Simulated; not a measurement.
Eu on a Zn site in ZnS: two starts of the same cell

All numbers are calculated (PBE+U (Eu 6 eV), collinear spin, no spin-orbit coupling; PAW set soft_2, 420 eV, k-mesh 2×2×2 shifted by half a step), not measured.

The host crystal:

```
CELL_PARAMETERS angstrom
0.00000 2.72118 2.72118
2.72118 0.00000 2.72118
2.72118 2.72118 0.00000
ATOMIC_POSITIONS crystal
Zn 0.00000 0.00000 0.00000
S 0.25000 0.25000 0.25000
```

The dopant sits at (0.000, 0.000, 0.000) in fractions of that cell, in a supercell of 32 atoms (matrix rows [[-1,-1,3],[-1,-1,-1],[3,-1,-1]]). The two runs start Eu with different moments and its neighbours at different distances; then the atoms relax.

| start | starting moment on Eu (μB) | final moment along the start's (μB) | moment of the cell (μB) | 4f electrons (Löwdin, with covalent weight) | nearest neighbours (Å) | gap on the mesh (eV) | carrier in a band of the host |
| --- | --- | --- | --- | --- | --- | --- | --- |
| first (2.36 Å to the neighbours) | 7 | 6.80 | 7.00 | 7.0 | 4 S at 2.72 | 3.21 | no |
| second (2.62 Å to the neighbours) | 6 | 6.80 | 7.00 | 7.0 | 4 S at 2.72 | 3.20 | no |

Task: Which start ends lower?

Result: Neither: both end within 0.01 eV, with a moment that matches Eu2+ (4f7).

Caveats: open f or d shells may hold a state above the lowest; the supercell is small; the atoms kept the symmetry of the start, so a distorted state could lie lower.

Cost: 7 of the runs behind this took 0.79 to 75 s of wall time each (median 6.8 s), on 8 threads of Arm Neoverse V1. Among them: PBE cell relaxation (2 atoms), 1.5 s; PBE single point (32 atoms), 6.8 s; PBE phonon run, 6.8 s; PBE+U relaxation (3 runs, 32 atoms), 51 to 75 s each. Each time covers all that its run computed. The machines were shared with other jobs. The program was a development build.
